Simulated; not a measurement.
## Debugging a calculation of ScAl2

The input below was meant for crystalline ScAl2, with r2SCAN, plane waves and PAW.

```yaml
crystal:
  lattice:
    - [0.0, 3.7776526849, 3.7776526849]
    - [3.7776526849, 0.0, 3.7776526849]
    - [3.7776526849, 3.7776526849, 0.0]
  atoms:
    - { symbol: Sc, position: [0.5, 0.5, 0.5] }
    - { symbol: Sc, position: [0.75, 0.75, 0.75] }
    - { symbol: Al, position: [0.125, 0.125, 0.125] }
    - { symbol: Al, position: [0.625, 0.125, 0.125] }
    - { symbol: Al, position: [0.125, 0.625, 0.125] }
    - { symbol: Al, position: [0.125, 0.125, 0.625] }
basis:
  ecutwfc: 500
kpoints:
  mp_grid: { grid: [8, 8, 8] }
hamiltonian:
  xc: r2scan
scf:
  occupations: { method: gaussian, width: 0.1 }
  n_extra_bands: 0
output:
  forces: true
  stress: true
  eigenvalues: true
```

Command:

```bash
dft run input.yaml --threads 1 --pin off --max-ram 2560MiB --backend cpu --events-out ev --progress --plain --runs-dir out
```

The program printed:

```text
Error: inconsistent input (scf.n_extra_bands, scf.occupations.method): n_bands = 17 leaves no empty band above the 17 bands per channel that the deck's 34 electrons occupy, and the occupations search for the Fermi level (a smearing at a finite width, or tetrahedra): a level found among occupied bands alone can fill a metal as an insulator …
```

Task: Which fault does the input hold?
A. Plain mixing at a large step in a long cell
B. A total moment locked at a wrong value
C. Too few SCF iterations allowed
D. No empty bands beside a smearing
E. Lattice vectors in bohr read as angstrom

Result: D. A smearing spreads electrons over states above the Fermi level, and these must be among the bands solved. The cure is more bands.

Fix:

```diff
 scf:
-  n_extra_bands: 0
```

Result of the mended run: a pressure of 0.03 GPa, no gap.

The mended run took 22 s on 1 thread of Intel(R) Xeon(R) Processor @ 2.50GHz (Skylake/Cascade Lake) (shared host), peak memory 0.68 GiB.